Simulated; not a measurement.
# Pb (C2/m): notebook

The runs below take Pb through single point, equation of state, with LDA.

All numbers are computed with an electronic-structure code; they aren't measurements. Logs are shortened: lines on timing, memory, paths and dates and some standing lists are left out, and cuts for length are marked.

## 1. Starting point

It takes space group C2/m (No. 12, monoclinic). The conventional cell has a = 6.077 Å, b = 3.501 Å, c = 6.452 Å, α = 90.00°, β = 109.14°, γ = 90.00°. Pb (site symmetry m) has 10 Pb at 3.34 to 3.51 Å as nearest neighbours.

This isn't the form of Pb at room conditions, which is fcc.

## 2. Single point, LDA, 30.47 Å³/atom (volume scaled by 0.94)

input.yaml

```yaml
crystal:
  lattice:
    - [2.9765770244, -1.7145891186, 0.0]
    - [2.9765770244, 1.7145891186, 0.0]
    - [-2.0722778132, 0.0, 5.9707976096]
  atoms:
    - { symbol: Pb, position: [0.90850841, 0.90850841, 0.7262922] }
    - { symbol: Pb, position: [0.09149159, 0.09149159, 0.2737078] }
hamiltonian:
  xc: lda
  pseudopotentials: { kind: paw }
kpoints:
  mp_grid: { grid: [9, 9, 5] }
scf:
  occupations: { method: fermi_dirac, width: 0.05 }
output:
  forces: true
  stress: true
  eigenvalues: true
```

Potentials or basis: built-in PAW.

Run with:

```bash
> dft run input.yaml --threads 2 --pin off --max-ram 5632MiB --backend cpu --events-out ev --progress --plain --runs-dir out
```

Log:

```text
Warning: RAYON_NUM_THREADS=2 ignored (pool sized by the plan → 2); use --threads N
Engine: dft, aarch64-unknown-linux-gnu
Pseudopotentials: kind: paw
Pseudopotential: Pb, paw, valence charge 14, recommended cutoff 420 eV (normal), Pb.paw
Functional definition: SPW92
  exchange = slater_x
  correlation = pw_c
Crystal: 2 atoms, lattice volume = 60.945 Å³
Basis set: ecut = 420 eV, 1195 PW (Γ)
Bands: 18, of which v1, the nominal top of the filled ones, is band 14 counted from 1 (13 counted from 0)
Symmetry: 4 space group operations
Space group: C2/m (ITA 12), of the structure as read, at distance tolerance 3.9e-5 Å
k-points: 115 of 405
Non-local potential: Pb, projectors of the file, l = 0: 2, l = 1: 2, l = 2: 2, l = 3: 2
PAW form: soft (Blöchl's): semilocal exchange-correlation on the pseudo side does not see the compensation charge
PAW frozen core: Pb, regenerated for the run's functional, and the local potential with it (the file was generated under x = pbe(κ = 0.804, μ = 0.2195149727645171), c = pbe(β = 0.06672455060314922))
PAW one-centre angular grid: Pb, 590 points (default); XC on 64 Gauss nodes
Initial density: superposition of atomic densities (neutral atoms: chi_scale 0, normalization atom), corrected by the library's trained network
Initial wavefunctions: pseudopotential atomic-orbital guess
Functional: x = slater, c = lda
SCF iter   1: F=—  HF=-23204.596514 eV  |F-HF|=—  |Δ(HF+E_count)|=         —  Δρ=4.60e-3  dr2=7.41e-3  ethr=1.77e-3  ⟨swp⟩=6.3  Hψ=10410  notcnv=0
preconditioner: auto → Kerker (q_TF=auto, 2.397 Å⁻¹)  [metal: Δε(μ)=0.010 eV  Ē_g=16.837 eV  σ=0.050 eV  W_gap=0.05  n_scr=16 (ndim 8)  ℏωp=25.2 eV  f_vac=0.000  D(μ)=0.95/eV (n_scr^D=2)]
SCF iter   2: F=—  HF=-23204.592730 eV  |F-HF|=—  |Δ(HF+E_count)|=   3.78e-3  Δρ=2.62e-3  dr2=2.53e-3  ethr=2.65e-5  ⟨swp⟩=1.9  Hψ=3501  notcnv=0  defer=1
SCF iter   3: F=—  HF=-23204.591903 eV  |F-HF|=—  |Δ(HF+E_count)|=   8.27e-4  Δρ=5.12e-4  dr2=1.44e-4  ethr=9.03e-6  ⟨swp⟩=2.0  Hψ=3434  notcnv=0  defer=1
SCF iter   4: F=—  HF=-23204.591880 eV  |F-HF|=—  |Δ(HF+E_count)|=   2.33e-5  Δρ=2.25e-4  dr2=3.09e-5  ethr=5.16e-7  ⟨swp⟩=2.0  Hψ=3641  notcnv=0  defer=1
SCF iter   5: F=—  HF=-23204.591869 eV  |F-HF|=—  |Δ(HF+E_count)|=   1.05e-5  Δρ=8.90e-5  dr2=6.06e-6  ethr=1.10e-7  ⟨swp⟩=2.0  Hψ=3659  notcnv=0  defer=1
SCF iter   6: F=—  HF=-23204.591868 eV  |F-HF|=—  |Δ(HF+E_count)|=   1.44e-6  Δρ=3.04e-5  dr2=6.75e-7  ethr=2.16e-8  ⟨swp⟩=1.8  Hψ=2256  notcnv=0  defer=1
SCF iter   7: F=-23204.591867 eV  HF=-23204.591867 eV  |F-HF|=3.78e-8  |Δ(HF+E_count)|=   2.06e-7  Δρ=6.86e-6  dr2=4.40e-8  ethr=3.57e-10  ⟨swp⟩=4.4  Hψ=9544  notcnv=0
SCF 1 converged in 7 iterations: F = -23204.591867 eV  dr2 = 4.40e-8
SCF converged after 7 iterations
Free energy (F): -23204.591867 eV
Harris-Foulkes:  -23204.591867 eV  (|F-HF|=3.78e-8)
Internal energy: -23204.584219 eV  (E = F + TS)
E sigma→0 (E₀):  -23204.588043 eV
Entropy (-TS):   -0.007648 eV (-3.824 meV/atom)
Fermi energy:    10.444882 eV
--- Per-component energies (eV) ---
  E_band       = -85.262149
  E_kinetic    = 580.332228
  E_local      = -2106.118958  (includes V_loc(G=0)·N_el)
  E_nonlocal   = 707.355486
  E_hartree    = 837.448314
  E_xc         = -438.804596
  E_vxc        = -267.754588  (∫ρ·V_xc dr)
  E_paw        = -20205.497612  (= ΣΔE_a)
  E_vpaw       = -673.978333  (= ΣTr[D̂ρ^β])
  E_aug_tail   = 0.000091  (compensation charges beyond the density's cutoff)
  E_ewald      = -2579.143745
  E_core_change = -0.155427  (= ΣΔE_core)
  E_smearing   = -0.007648  (= −TS)
  E_closure    = -0.000000  (closes the sum)
  Σ components = -23204.591867   (vs F -23204.591867, Δ=0.00e0)
--- Forces (eV/Å), atoms counted from 1 ---
  atom   1  Pb     0.02877568    -0.00000000    -0.06228314
  atom   2  Pb    -0.02877568     0.00000000     0.06228314
  max |Σ_I F_I| component: 6.94e-18 eV/Å
--- Stress (GPa, compression-positive) ---
       -0.717417      -0.000000       0.027809
       -0.000000      -0.626171      -0.000000
        0.027809      -0.000000      -0.736060
  P = ⅓ Tr σ = -0.6932 GPa (-6.932 kbar)
--- Band table (eV; the first three rows and the last of 115) ---
  k-point 0: bands = ["-6.6232", "-6.4803", "-6.4789", "-6.4756", "-6.4740", "-6.4683", "-6.3140", "-6.3034", "-6.2622", "-6.2525", "-1.4423", "1.9337", "6.2001", "17.0101", "17.2608", "17.3172", "17.3517", "17.4751"]
  k-point 1: bands = ["-6.6370", "-6.4873", "-6.4832", "-6.4731", "-6.4694", "-6.4497", "-6.3420", "-6.3331", "-6.2286", "-6.2207", "-1.2894", "1.3472", "7.1866", "15.0317", "16.7476", "16.7705", "17.9749", "18.0804"]
  k-point 2: bands = ["-6.6545", "-6.4878", "-6.4841", "-6.4792", "-6.4755", "-6.4217", "-6.3653", "-6.3551", "-6.1984", "-6.1893", "-0.9004", "0.4479", "9.3131", "12.1616", "16.4066", "16.4512", "18.4246", "18.5771"]
  k-point 114: bands = ["-6.6149", "-6.5727", "-6.5192", "-6.4942", "-6.4215", "-6.3022", "-6.2688", "-6.2032", "-6.1767", "-6.1260", "2.1653", "3.8888", "6.8472", "8.2562", "10.6357", "12.1277", "13.4211", "14.3147"]
```

Run time: 3.2 s. Hardware: 2 threads of Arm Neoverse V1, shared host; peak memory 0.37 GiB.

Results:

| Item | Value |
| --- | --- |
| Free energy | -23204.5919 eV |
| Pressure | -0.7 GPa |
| Largest force | 0.069 eV/Å |
| Band gap on the k mesh | none (metal or under the smearing width) |

Caveat: the PAW data sets come from PBE, with cores solved anew for the run's functional, which leaves a small shift of forces and pressure.

## 3. Single point, LDA, 31.12 Å³/atom (volume scaled by 0.96)

input.yaml, as its differences from that of step 2:

```diff
@@ -2,5 +2,5 @@
   lattice:
-    - [2.9765770244, -1.7145891186, 0.0]
-    - [2.9765770244, 1.7145891186, 0.0]
-    - [-2.0722778132, 0.0, 5.9707976096]
+    - [2.997539525, -1.7266640877, 0.0]
+    - [2.997539525, 1.7266640877, 0.0]
+    - [-2.0868717998, 0.0, 6.0128468655]
   atoms:
```

Potentials or basis: built-in PAW.

Run with:

```bash
> dft run input.yaml --threads 2 --pin off --max-ram 5632MiB --backend cpu --events-out ev --progress --plain --runs-dir out
```

Run time: 3.3 s. Hardware: 2 threads of Arm Neoverse V1, shared host; peak memory 0.38 GiB.

The run converged. Its results:

| Quantity | Value |
| --- | --- |
| Free energy | -23204.5824 eV |
| Pressure | -1.6 GPa |
| Largest force | 0.107 eV/Å |
| Band gap on the k mesh | none (metal or under the smearing width) |

Caveat: the PAW data sets come from PBE, with cores solved anew for the run's functional, which leaves a small shift of forces and pressure.

## 4. Single point, LDA, 31.77 Å³/atom (volume scaled by 0.98)

input.yaml, as its differences from that of step 3:

```diff
@@ -2,5 +2,5 @@
   lattice:
-    - [2.997539525, -1.7266640877, 0.0]
-    - [2.997539525, 1.7266640877, 0.0]
-    - [-2.0868717998, 0.0, 6.0128468655]
+    - [3.0182128647, -1.7385724922, 0.0]
+    - [3.0182128647, 1.7385724922, 0.0]
+    - [-2.1012644739, 0.0, 6.0543160853]
   atoms:
@@ -19 +19,5 @@
   eigenvalues: true
+  write_density: true
+  write_potential: true
+  elf: true
+  volumetric_format: npy
```

Run with:

```bash
> dft run input.yaml --threads 2 --pin off --max-ram 5632MiB --backend cpu --events-out ev --progress --plain --runs-dir out
```

It took 4.6 s on 2 threads of Arm Neoverse V1, shared host; peak memory 0.38 GiB.

The run converged. Its results:

| Quantity | Value |
| --- | --- |
| Free energy | -23204.5658 eV |
| Pressure | -2.5 GPa |
| Largest force | 0.143 eV/Å |
| Band gap on the k mesh | none (metal or under the smearing width) |

Caveat: the PAW data sets come from PBE, with cores solved anew for the run's functional, which leaves a small shift of forces and pressure.

## 5. Single point, LDA, 32.42 Å³/atom

input.yaml, as its differences from that of step 4:

```diff
@@ -2,5 +2,5 @@
   lattice:
-    - [3.0182128647, -1.7385724922, 0.0]
-    - [3.0182128647, 1.7385724922, 0.0]
-    - [-2.1012644739, 0.0, 6.0543160853]
+    - [3.0386068135, -1.75031996, 0.0]
+    - [3.0386068135, 1.75031996, 0.0]
+    - [-2.1154626375, 0.0, 6.0952248674]
   atoms:
```

Run with:

```bash
> dft run input.yaml --threads 2 --pin off --max-ram 5632MiB --backend cpu --events-out ev --progress --plain --runs-dir out
```

It took 4.9 s on 2 threads of Arm Neoverse V1, shared host; peak memory 0.38 GiB.

Results (log left out):

```
Free energy            : -23204.5429 eV
Pressure               : -3.2 GPa
Largest force          : 0.177 eV/Å
Band gap on the k mesh : none (metal or under the smearing width)
```

Caveat: the PAW data sets come from PBE, with cores solved anew for the run's functional, which leaves a small shift of forces and pressure.

## 6. Single point, LDA, 33.07 Å³/atom (volume scaled by 1.02)

input.yaml

```yaml
crystal:
  lattice:
    - [3.0587306239, -1.7619118207, 0.0]
    - [3.0587306239, 1.7619118207, 0.0]
    - [-2.1294727321, 0.0, 6.1355917714]
  atoms:
    - { symbol: Pb, position: [0.90850841, 0.90850841, 0.7262922] }
    - { symbol: Pb, position: [0.09149159, 0.09149159, 0.2737078] }
hamiltonian:
  xc: lda
  pseudopotentials: { kind: paw }
kpoints:
  mp_grid: { grid: [9, 9, 5] }
scf:
  occupations: { method: fermi_dirac, width: 0.05 }
output:
  forces: true
  stress: true
  eigenvalues: true
```

Potentials or basis: built-in PAW.

Run with:

```bash
> dft run input.yaml --threads 2 --pin off --max-ram 5632MiB --backend cpu --events-out ev --progress --plain --runs-dir out
```

Wall time 3.6 s (2 threads of Arm Neoverse V1, shared host); peak memory 0.38 GiB.

The run converged. Its results:

```yaml
Free_energy: -23204.5145 eV
Pressure: -3.8 GPa
Largest_force: 0.208 eV/Å
Band_gap_on_the_k_mesh: none (metal or under the smearing width)
```

Caveat: the PAW data sets come from PBE, with cores solved anew for the run's functional, which leaves a small shift of forces and pressure.

## 7. Single point, LDA, 33.71 Å³/atom (volume scaled by 1.04)

input.yaml, as its differences from that of step 6:

```diff
@@ -2,5 +2,5 @@
   lattice:
-    - [3.0587306239, -1.7619118207, 0.0]
-    - [3.0587306239, 1.7619118207, 0.0]
-    - [-2.1294727321, 0.0, 6.1355917714]
+    - [3.0785930676, -1.7733531272, 0.0]
+    - [3.0785930676, 1.7733531272, 0.0]
+    - [-2.1433008646, 0.0, 6.1754343928]
   atoms:
@@ -19 +19,5 @@
   eigenvalues: true
+  write_density: true
+  write_potential: true
+  elf: true
+  volumetric_format: npy
```

Run with:

```bash
> dft run input.yaml --threads 2 --pin off --max-ram 5632MiB --backend cpu --events-out ev --progress --plain --runs-dir out
```

It took 4.9 s on 2 threads of Arm Neoverse V1, shared host; peak memory 0.39 GiB.

The run converged. Its results:

```yaml
Free_energy: -23204.4812 eV
Pressure: -4.4 GPa
Largest_force: 0.237 eV/Å
Band_gap_on_the_k_mesh: none (metal or under the smearing width)
```

Caveat: the PAW data sets come from PBE, with cores solved anew for the run's functional, which leaves a small shift of forces and pressure.

## 8. Single point, LDA, 34.36 Å³/atom (volume scaled by 1.06)

input.yaml, as its differences from that of step 7:

```diff
@@ -2,5 +2,5 @@
   lattice:
-    - [3.0785930676, -1.7733531272, 0.0]
-    - [3.0785930676, 1.7733531272, 0.0]
-    - [-2.1433008646, 0.0, 6.1754343928]
+    - [3.0982024693, -1.7846486746, 0.0]
+    - [3.0982024693, 1.7846486746, 0.0]
+    - [-2.1569528306, 0.0, 6.2147694303]
   atoms:
```

Run with:

```bash
> dft run input.yaml --threads 2 --pin off --max-ram 5632MiB --backend cpu --events-out ev --progress --plain --runs-dir out
```

Wall time 5 s (2 threads of Arm Neoverse V1, shared host); peak memory 0.39 GiB.

Results (log left out):

* Free energy: -23204.4436 eV
* Pressure: -4.9 GPa
* Largest force: 0.263 eV/Å
* Band gap on the k mesh: none (metal or under the smearing width)

Caveat: the PAW data sets come from PBE, with cores solved anew for the run's functional, which leaves a small shift of forces and pressure.

## 9. Equation of state, LDA

Potentials or basis: built-in PAW.

No new run: the results of the series are fitted here.

Results:

| Property | Result |
| --- | --- |
| Equilibrium volume | 30.04 Å³/atom (rough: see the caveat) |
| Bulk modulus at fixed shape and positions | 50 GPa (rough) |

Energy against volume, from the lowest point:
| volume (Å³/atom) | energy (meV/atom) |
| --- | --- |
| 30.473 | 0.00 |
| 31.121 | 4.74 |
| 31.769 | 13.04 |
| 32.418 | 24.48 |
| 33.066 | 38.69 |
| 33.714 | 55.33 |
| 34.363 | 74.11 |

Caveat: the minimum lies near or beyond the end of the volumes run; the cell was scaled at fixed shape and fractional positions, which overstates the stiffness of a crystal with free parameters, most of all of layers and chains. The run has no spin-orbit coupling, so splittings on Pb are missing.
